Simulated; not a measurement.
# LiAlTe2: input, output and frames of a trajectory

Level of theory: DFT PBEsol, scalar-relativistic, plane waves, PAW. Settings: plane waves to 420 eV, k-mesh 2×2×1 (shifted by 0.5, 0.5, 0.0 steps), Fermi–Dirac smearing 0.16 eV. The mesh is coarse. No spin polarisation.

16 atoms, starting at 1.06 times the perfect crystal's volume (space group I-42d, the cell as given, not relaxed at this level); Langevin thermostat at 1800 K (friction 0.05 fs⁻¹), fixed cell; 25 steps of 0.75 fs. The run is short and not equilibrated.

Self-consistency was reached.

Command:
```bash
dft run input.yaml --threads 4 --pin off --max-ram 5120MiB --backend cpu --events-out ev --progress --plain --runs-dir out
```

Input:
```yaml
crystal:
  lattice:
    - [3.2381373821, -3.2381373821, 5.9598408696]
    - [3.2381373821, -3.2381373821, -5.9598408696]
    - [6.4762747642, 6.4762747642, 0.0]
  atoms:
    - { symbol: Li, position: [0.5, 0.5, 0.0] }
    - { symbol: Li, position: [0.0, 0.0, 0.5] }
    - { symbol: Li, position: [0.5, 0.0, 0.25] }
    - { symbol: Li, position: [0.0, 0.5, 0.75] }
    - { symbol: Al, position: [0.0, 0.0, 0.0] }
    - { symbol: Al, position: [0.5, 0.5, 0.5] }
    - { symbol: Al, position: [0.0, 0.5, 0.25] }
    - { symbol: Al, position: [0.5, 0.0, 0.75] }
    - { symbol: Te, position: [0.115385, 0.865385, 0.240385] }
    - { symbol: Te, position: [0.615385, 0.365385, 0.740385] }
    - { symbol: Te, position: [0.115385, 0.365385, 0.009615] }
    - { symbol: Te, position: [0.615385, 0.865385, 0.509615] }
    - { symbol: Te, position: [0.634615, 0.384615, 0.259615] }
    - { symbol: Te, position: [0.134615, 0.884615, 0.759615] }
    - { symbol: Te, position: [0.134615, 0.384615, 0.490385] }
    - { symbol: Te, position: [0.634615, 0.884615, 0.990385] }
basis:
  ecutwfc: 420
kpoints:
  mp_grid: { grid: [2, 2, 1], shift: [0.5, 0.5, 0.0] }
hamiltonian:
  xc: pbesol
scf:
  occupations: { method: fermi_dirac, width: 0.1551 }
  lower_state_search: "off"
  convergence: { dr2_threshold: 1.0e-07 }
output:
  forces: true
  stress: true
md:
  timestep: 0.75
  n_steps: 25
  ensemble: nvt_langevin
  temperature: 1800.0
  initial_velocities: maxwell_boltzmann
  seed: 49508
  friction: 0.05
```

Output (its end):
```
...
SCF converged after 6 iterations
Free energy (F): -58130.936516 eV
Harris-Foulkes:  -58130.936516 eV  (|F-HF|=3.97e-9)
Internal energy: -58130.934526 eV  (E = F + TS)
E sigma→0 (E₀):  -58130.935521 eV
Entropy (-TS):   -0.001990 eV (-0.124 meV/atom)
Fermi energy:    5.199870 eV
--- Per-component energies (eV) ---
  E_band       = -2832.258132
  E_kinetic    = 1622.524828
  E_local      = -13573.306007  (includes V_loc(G=0)·N_el)
  E_nonlocal   = -2550.302210
  E_hartree    = 7890.342548
  E_xc         = -1182.804630
  E_vxc        = -999.913058  (∫ρ·V_xc dr)
  E_paw        = -38579.804764  (= ΣΔE_a)
  E_vpaw       = -3111.945483  (= ΣTr[D̂ρ^β])
  E_aug_tail   = -0.001496  (compensation charges beyond the density's cutoff)
  E_ewald      = -11760.657872
  E_core_change = 3.075078  (= ΣΔE_core)
  E_smearing   = -0.001990  (= −TS)
  E_closure    = 0.000000  (closes the sum)
  Σ components = -58130.936516   (vs F -58130.936516, Δ=0.00e0)
--- Forces (eV/Å), atoms counted from 1 ---
  atom   1  Li     0.40974814     0.06793620     0.12084620
  atom   2  Li    -0.40605561    -0.72229070    -0.28176264
  atom   3  Li     0.54435662     0.54084442    -0.43770166
  atom   4  Li    -0.32366231     0.13627977     0.40425590
  atom   5  Al    -1.20263743    -0.79701110    -0.39926187
  atom   6  Al    -2.01605604    -2.32869894    -2.04811080
  atom   7  Al    -0.04040676    -0.43954066     0.77008919
  atom   8  Al    -0.24153821    -0.05012912     0.57693041
  atom   9  Te     0.64306455     0.92611420     0.77077408
  atom  10  Te     1.80254769     1.60643663     1.70975328
  atom  11  Te     0.87072380     0.43233987    -0.95065242
  atom  12  Te     0.10220083     0.63506701    -0.12320157
  atom  13  Te    -0.11320962     0.27978800    -0.23457666
  atom  14  Te     0.95041111     0.63557754     0.13091483
  atom  15  Te    -0.14286376    -0.24154052    -0.23658358
  atom  16  Te    -0.83663841    -0.68118652     0.22829028
  max |Σ_I F_I| component: 1.54e-5 eV/Å
--- Stress (GPa, compression-positive) ---
        0.259823       1.455607       1.284091
        1.455606       0.005553       1.087857
        1.284089       1.087854      -1.555548
  P = ⅓ Tr σ = -0.4301 GPa (-4.301 kbar)
--- MD trajectory: 25 steps, t = 0.0 → 18.8 fs ---
  final state: T = 1534.6 K   F+E_penalty+E_count = -58130.93651600 eV   E_kin = 3.173717 eV
```

Frames along the run (Å, eV/Å; dE is the potential energy from the first frame):

```xyz
16
Lattice="3.238 -3.238 5.960 3.238 -3.238 -5.960 6.476 6.476 0.000" Properties=species:S:1:pos:R:3:forces:R:3 pbc="T T T" time_fs=0.00 dE_eV=0.0000 T_K=1688
Li    3.238   -3.238    0.000    0.000    0.000    0.075
Li    3.238    3.238    0.000    0.000    0.000    0.075
Li    3.238    0.000    2.980    0.000    0.000    0.075
Li    6.476    3.238   -2.980    0.000    0.000    0.075
Al    0.000    0.000    0.000    0.000    0.000    0.017
Al    6.476    0.000    0.000    0.000    0.000    0.017
Al    3.238    0.000   -2.980    0.000    0.000    0.017
Al    6.476    3.238    2.980    0.000    0.000    0.017
Te    4.733   -1.619   -4.470   -0.211   -0.048   -0.046
Te    7.971    1.619    1.490   -0.211   -0.048   -0.046
Te    1.619   -1.495   -1.490    0.048    0.211   -0.046
Te    8.095   -1.495   -1.490    0.048    0.211   -0.046
Te    4.982   -1.619    1.490    0.211    0.048   -0.046
Te    8.220    1.619   -4.470    0.211    0.048   -0.046
Te    4.857    1.495   -1.490   -0.048   -0.211   -0.046
Te   11.333    1.495   -1.490   -0.048   -0.211   -0.046
16
Lattice="3.238 -3.238 5.960 3.238 -3.238 -5.960 6.476 6.476 0.000" Properties=species:S:1:pos:R:3:forces:R:3 pbc="T T T" time_fs=1.50 dE_eV=0.0054 T_K=1841
Li    3.236   -3.231    0.004    0.001   -0.009    0.071
Li    3.245    3.275    0.000   -0.027   -0.070    0.070
Li    3.256    0.012    2.997   -0.023   -0.031    0.044
Li    6.482    3.245   -2.985   -0.009   -0.029    0.082
Al    0.004    0.012    0.003   -0.068   -0.099    0.001
Al    6.484    0.013    0.009   -0.069   -0.054   -0.084
Al    3.251    0.004   -2.984   -0.103   -0.062    0.067
Al    6.481    3.238    2.979   -0.025    0.015    0.047
Te    4.733   -1.628   -4.473   -0.135    0.035    0.000
Te    7.965    1.613    1.491   -0.111    0.025   -0.005
Te    1.606   -1.500   -1.481    0.156    0.296   -0.129
Te    8.091   -1.490   -1.490    0.078    0.257   -0.041
Te    4.993   -1.613    1.478    0.184    0.009    0.017
Te    8.221    1.611   -4.474    0.250    0.118   -0.033
Te    4.854    1.499   -1.484   -0.024   -0.199   -0.042
Te   11.338    1.498   -1.488   -0.076   -0.203   -0.065
16
Lattice="3.238 -3.238 5.960 3.238 -3.238 -5.960 6.476 6.476 0.000" Properties=species:S:1:pos:R:3:forces:R:3 pbc="T T T" time_fs=3.00 dE_eV=0.0305 T_K=2121
Li    3.230   -3.211    0.007    0.013   -0.042    0.069
Li    3.259    3.314   -0.003   -0.067   -0.141    0.059
Li    3.275    0.023    2.999   -0.048   -0.061    0.036
Li    6.487    3.238   -2.987   -0.019   -0.031    0.083
Al    0.013    0.025    0.007   -0.169   -0.201   -0.034
Al    6.493    0.034    0.019   -0.136   -0.164   -0.194
Al    3.263    0.008   -2.989   -0.202   -0.119    0.108
Al    6.483    3.241    2.973   -0.045    0.018    0.123
Te    4.735   -1.635   -4.476   -0.046    0.135    0.056
Te    7.960    1.608    1.494    0.012    0.112    0.045
Te    1.591   -1.504   -1.473    0.257    0.372   -0.212
Te    8.086   -1.485   -1.488    0.107    0.324   -0.045
Te    5.003   -1.606    1.468    0.175   -0.019    0.066
Te    8.221    1.605   -4.480    0.302    0.192   -0.022
Te    4.851    1.504   -1.478   -0.017   -0.185   -0.044
Te   11.344    1.502   -1.485   -0.118   -0.189   -0.097
16
Lattice="3.238 -3.238 5.960 3.238 -3.238 -5.960 6.476 6.476 0.000" Properties=species:S:1:pos:R:3:forces:R:3 pbc="T T T" time_fs=4.50 dE_eV=0.0755 T_K=2441
Li    3.220   -3.196    0.009    0.034   -0.065    0.066
Li    3.279    3.354   -0.018   -0.114   -0.204    0.056
Li    3.281    0.033    2.996   -0.046   -0.085    0.044
Li    6.487    3.222   -2.978   -0.013   -0.014    0.070
Al    0.026    0.033    0.016   -0.300   -0.253   -0.095
Al    6.505    0.064    0.029   -0.247   -0.358   -0.312
Al    3.272    0.014   -3.000   -0.273   -0.149    0.193
Al    6.488    3.244    2.968   -0.066    0.026    0.203
Te    4.735   -1.640   -4.478    0.053    0.232    0.099
Te    7.955    1.603    1.499    0.176    0.222    0.133
Te    1.574   -1.507   -1.463    0.370    0.415   -0.307
Te    8.083   -1.477   -1.486    0.112    0.383   -0.054
Te    5.013   -1.600    1.458    0.173   -0.007    0.078
Te    8.225    1.601   -4.486    0.334    0.253    0.006
Te    4.850    1.512   -1.470   -0.047   -0.205   -0.072
Te   11.351    1.504   -1.482   -0.145   -0.189   -0.107
16
Lattice="3.238 -3.238 5.960 3.238 -3.238 -5.960 6.476 6.476 0.000" Properties=species:S:1:pos:R:3:forces:R:3 pbc="T T T" time_fs=6.00 dE_eV=0.1430 T_K=2324
Li    3.195   -3.191    0.009    0.085   -0.073    0.072
Li    3.303    3.392   -0.036   -0.162   -0.255    0.046
Li    3.282    0.036    3.004   -0.039   -0.092    0.037
Li    6.493    3.198   -2.973   -0.012    0.013    0.063
Al    0.043    0.041    0.024   -0.470   -0.294   -0.142
Al    6.512    0.097    0.042   -0.362   -0.598   -0.471
Al    3.279    0.018   -3.010   -0.323   -0.158    0.260
Al    6.494    3.241    2.963   -0.106    0.075    0.283
Te    4.734   -1.642   -4.479    0.167    0.318    0.154
Te    7.951    1.595    1.505    0.365    0.337    0.243
Te    1.559   -1.508   -1.452    0.469    0.428   -0.409
Te    8.079   -1.468   -1.485    0.102    0.438   -0.041
Te    5.022   -1.593    1.452    0.151   -0.004    0.078
Te    8.230    1.596   -4.491    0.392    0.299    0.030
Te    4.850    1.522   -1.465   -0.082   -0.224   -0.096
Te   11.358    1.506   -1.480   -0.174   -0.211   -0.106
16
Lattice="3.238 -3.238 5.960 3.238 -3.238 -5.960 6.476 6.476 0.000" Properties=species:S:1:pos:R:3:forces:R:3 pbc="T T T" time_fs=7.50 dE_eV=0.2324 T_K=2122
Li    3.166   -3.195    0.001    0.143   -0.067    0.088
Li    3.333    3.436   -0.047   -0.234   -0.321    0.004
Li    3.279    0.037    3.024   -0.028   -0.091    0.016
Li    6.509    3.180   -2.967   -0.028    0.027    0.051
Al    0.060    0.049    0.029   -0.646   -0.331   -0.174
Al    6.515    0.129    0.054   -0.487   -0.845   -0.625
Al    3.281    0.025   -3.015   -0.341   -0.187    0.279
Al    6.505    3.240    2.956   -0.173    0.105    0.360
Te    4.735   -1.646   -4.479    0.254    0.423    0.234
Te    7.948    1.586    1.508    0.559    0.451    0.368
Te    1.544   -1.508   -1.443    0.560    0.433   -0.499
Te    8.074   -1.457   -1.484    0.117    0.490   -0.033
Te    5.027   -1.586    1.449    0.129    0.000    0.067
Te    8.235    1.591   -4.498    0.476    0.371    0.070
Te    4.850    1.529   -1.460   -0.111   -0.218   -0.115
Te   11.363    1.509   -1.480   -0.189   -0.240   -0.092
16
Lattice="3.238 -3.238 5.960 3.238 -3.238 -5.960 6.476 6.476 0.000" Properties=species:S:1:pos:R:3:forces:R:3 pbc="T T T" time_fs=9.00 dE_eV=0.3378 T_K=2244
Li    3.146   -3.206   -0.007    0.179   -0.050    0.096
Li    3.353    3.480   -0.054   -0.290   -0.397   -0.049
Li    3.260    0.038    3.045    0.019   -0.078   -0.008
Li    6.530    3.166   -2.982   -0.060    0.037    0.075
Al    0.081    0.058    0.029   -0.848   -0.367   -0.185
Al    6.516    0.156    0.064   -0.582   -1.048   -0.774
Al    3.278    0.037   -3.021   -0.313   -0.245    0.302
Al    6.512    3.244    2.948   -0.216    0.090    0.430
Te    4.735   -1.652   -4.479    0.316    0.554    0.330
Te    7.945    1.580    1.511    0.712    0.559    0.482
Te    1.530   -1.507   -1.434    0.663    0.399   -0.601
Te    8.070   -1.448   -1.483    0.116    0.541   -0.037
Te    5.031   -1.579    1.445    0.081    0.014    0.062
Te    8.239    1.584   -4.505    0.572    0.462    0.085
Te    4.850    1.537   -1.456   -0.138   -0.193   -0.144
Te   11.369    1.513   -1.483   -0.210   -0.276   -0.063
16
Lattice="3.238 -3.238 5.960 3.238 -3.238 -5.960 6.476 6.476 0.000" Properties=species:S:1:pos:R:3:forces:R:3 pbc="T T T" time_fs=9.75 dE_eV=0.3981 T_K=1994
Li    3.140   -3.212   -0.012    0.187   -0.039    0.098
Li    3.362    3.499   -0.059   -0.316   -0.429   -0.076
Li    3.242    0.037    3.052    0.060   -0.064   -0.014
Li    6.543    3.160   -2.995   -0.085    0.042    0.096
Al    0.090    0.064    0.029   -0.945   -0.408   -0.205
Al    6.517    0.170    0.068   -0.636   -1.156   -0.846
Al    3.278    0.043   -3.026   -0.309   -0.273    0.322
Al    6.514    3.248    2.946   -0.225    0.073    0.452
Te    4.736   -1.655   -4.480    0.350    0.626    0.379
Te    7.944    1.577    1.513    0.787    0.624    0.546
Te    1.523   -1.507   -1.430    0.713    0.387   -0.644
Te    8.068   -1.443   -1.483    0.107    0.555   -0.039
Te    5.033   -1.575    1.443    0.062    0.023    0.056
Te    8.240    1.580   -4.509    0.620    0.507    0.084
Te    4.849    1.539   -1.454   -0.145   -0.173   -0.166
Te   11.372    1.516   -1.486   -0.226   -0.296   -0.043
16
Lattice="3.238 -3.238 5.960 3.238 -3.238 -5.960 6.476 6.476 0.000" Properties=species:S:1:pos:R:3:forces:R:3 pbc="T T T" time_fs=11.25 dE_eV=0.5161 T_K=1516
Li    3.130   -3.220   -0.025    0.204   -0.025    0.113
Li    3.367    3.523   -0.069   -0.333   -0.463   -0.104
Li    3.204    0.021    3.066    0.156   -0.004   -0.035
Li    6.568    3.148   -3.020   -0.131    0.058    0.141
Al    0.104    0.075    0.030   -1.089   -0.504   -0.260
Al    6.522    0.197    0.075   -0.767   -1.360   -0.997
Al    3.279    0.052   -3.040   -0.296   -0.300    0.391
Al    6.512    3.254    2.944   -0.209    0.031    0.477
Te    4.737   -1.662   -4.483    0.424    0.744    0.466
Te    7.942    1.572    1.516    0.935    0.771    0.691
Te    1.512   -1.507   -1.425    0.777    0.377   -0.714
Te    8.066   -1.435   -1.485    0.067    0.567   -0.041
Te    5.039   -1.568    1.440    0.029    0.044    0.029
Te    8.243    1.573   -4.515    0.674    0.565    0.061
Te    4.849    1.546   -1.451   -0.159   -0.160   -0.212
Te   11.378    1.518   -1.490   -0.281   -0.340   -0.005
16
Lattice="3.238 -3.238 5.960 3.238 -3.238 -5.960 6.476 6.476 0.000" Properties=species:S:1:pos:R:3:forces:R:3 pbc="T T T" time_fs=12.75 dE_eV=0.6364 T_K=1511
Li    3.117   -3.227   -0.039    0.224   -0.013    0.128
Li    3.359    3.542   -0.078   -0.318   -0.491   -0.112
Li    3.169    0.003    3.100    0.247    0.079   -0.098
Li    6.594    3.139   -3.043   -0.180    0.077    0.184
Al    0.109    0.090    0.032   -1.158   -0.648   -0.340
Al    6.528    0.220    0.082   -0.926   -1.533   -1.167
Al    3.279    0.055   -3.056   -0.274   -0.289    0.490
Al    6.514    3.257    2.938   -0.222    0.018    0.506
Te    4.736   -1.666   -4.486    0.525    0.821    0.552
Te    7.940    1.569    1.517    1.104    0.900    0.834
Te    1.502   -1.508   -1.420    0.799    0.409   -0.750
Te    8.063   -1.427   -1.487    0.041    0.590   -0.048
Te    5.046   -1.561    1.439   -0.015    0.066    0.005
Te    8.246    1.569   -4.522    0.710    0.581    0.042
Te    4.851    1.555   -1.449   -0.180   -0.178   -0.252
Te   11.383    1.519   -1.492   -0.376   -0.390    0.026
16
Lattice="3.238 -3.238 5.960 3.238 -3.238 -5.960 6.476 6.476 0.000" Properties=species:S:1:pos:R:3:forces:R:3 pbc="T T T" time_fs=14.25 dE_eV=0.7940 T_K=1730
Li    3.089   -3.239   -0.053    0.267    0.006    0.134
Li    3.346    3.571   -0.082   -0.295   -0.544   -0.126
Li    3.144   -0.019    3.138    0.335    0.186   -0.180
Li    6.620    3.138   -3.080   -0.233    0.094    0.251
Al    0.112    0.102    0.036   -1.199   -0.767   -0.401
Al    6.536    0.244    0.090   -1.164   -1.755   -1.384
Al    3.279    0.060   -3.072   -0.239   -0.293    0.591
Al    6.520    3.260    2.934   -0.263    0.013    0.533
Te    4.737   -1.668   -4.488    0.605    0.873    0.627
Te    7.939    1.567    1.515    1.304    1.056    1.024
Te    1.490   -1.509   -1.414    0.813    0.438   -0.793
Te    8.060   -1.420   -1.489    0.024    0.627   -0.060
Te    5.049   -1.556    1.442   -0.044    0.112   -0.045
Te    8.248    1.566   -4.528    0.769    0.581    0.035
Te    4.854    1.564   -1.451   -0.194   -0.182   -0.275
Te   11.389    1.520   -1.493   -0.487   -0.446    0.070
16
Lattice="3.238 -3.238 5.960 3.238 -3.238 -5.960 6.476 6.476 0.000" Properties=species:S:1:pos:R:3:forces:R:3 pbc="T T T" time_fs=15.75 dE_eV=0.9800 T_K=1467
Li    3.055   -3.258   -0.074    0.314    0.031    0.136
Li    3.345    3.597   -0.080   -0.312   -0.596   -0.166
Li    3.135   -0.043    3.171    0.404    0.293   -0.261
Li    6.634    3.152   -3.117   -0.262    0.090    0.307
Al    0.113    0.108    0.038   -1.217   -0.815   -0.416
Al    6.551    0.268    0.101   -1.502   -2.031   -1.667
Al    3.280    0.066   -3.088   -0.203   -0.294    0.682
Al    6.525    3.266    2.932   -0.292   -0.022    0.549
Te    4.738   -1.670   -4.490    0.653    0.886    0.672
Te    7.940    1.566    1.509    1.532    1.293    1.299
Te    1.478   -1.510   -1.408    0.840    0.450   -0.846
Te    8.056   -1.412   -1.488    0.046    0.653   -0.075
Te    5.051   -1.552    1.445   -0.048    0.168   -0.104
Te    8.248    1.564   -4.533    0.824    0.600    0.057
Te    4.859    1.574   -1.452   -0.193   -0.203   -0.286
Te   11.395    1.522   -1.495   -0.585   -0.504    0.119
16
Lattice="3.238 -3.238 5.960 3.238 -3.238 -5.960 6.476 6.476 0.000" Properties=species:S:1:pos:R:3:forces:R:3 pbc="T T T" time_fs=17.25 dE_eV=1.1469 T_K=1426
Li    3.025   -3.278   -0.093    0.355    0.056    0.129
Li    3.354    3.619   -0.077   -0.357   -0.650   -0.221
Li    3.138   -0.072    3.204    0.469    0.412   -0.350
Li    6.648    3.153   -3.147   -0.292    0.112    0.359
Al    0.111    0.110    0.038   -1.206   -0.806   -0.399
Al    6.566    0.284    0.107   -1.787   -2.218   -1.890
Al    3.281    0.075   -3.100   -0.151   -0.330    0.745
Al    6.522    3.271    2.930   -0.270   -0.073    0.560
Te    4.740   -1.671   -4.492    0.663    0.881    0.704
Te    7.944    1.566    1.503    1.689    1.488    1.538
Te    1.468   -1.507   -1.403    0.866    0.432   -0.901
Te    8.050   -1.409   -1.483    0.084    0.662   -0.098
Te    5.054   -1.547    1.451   -0.071    0.218   -0.162
Te    8.249    1.561   -4.539    0.877    0.623    0.083
Te    4.863    1.583   -1.455   -0.172   -0.229   -0.272
Te   11.401    1.522   -1.501   -0.700   -0.577    0.174
16
Lattice="3.238 -3.238 5.960 3.238 -3.238 -5.960 6.476 6.476 0.000" Properties=species:S:1:pos:R:3:forces:R:3 pbc="T T T" time_fs=18.75 dE_eV=1.3070 T_K=1535
Li    2.985   -3.298   -0.118    0.410    0.068    0.121
Li    3.357    3.648   -0.069   -0.406   -0.722   -0.282
Li    3.145   -0.107    3.230    0.544    0.541   -0.438
Li    6.663    3.153   -3.172   -0.324    0.136    0.404
Al    0.109    0.112    0.041   -1.203   -0.797   -0.399
Al    6.580    0.291    0.110   -2.016   -2.329   -2.048
Al    3.275    0.089   -3.104   -0.040   -0.440    0.770
Al    6.518    3.269    2.927   -0.242   -0.050    0.577
Te    4.743   -1.673   -4.497    0.643    0.926    0.771
Te    7.946    1.567    1.498    1.803    1.606    1.710
Te    1.460   -1.505   -1.399    0.871    0.432   -0.951
Te    8.046   -1.403   -1.480    0.102    0.635   -0.123
Te    5.057   -1.542    1.459   -0.113    0.280   -0.235
Te    8.249    1.559   -4.545    0.950    0.636    0.131
Te    4.865    1.590   -1.459   -0.143   -0.242   -0.237
Te   11.407    1.522   -1.507   -0.837   -0.681    0.228
```

Wall times with 16 atoms in the input: PBEsol single point, 4.5 s; PBEsol dynamics run, 66 s. They ran on 4 threads (processor not recorded). This isn't a like-for-like benchmark. The program was a development build.
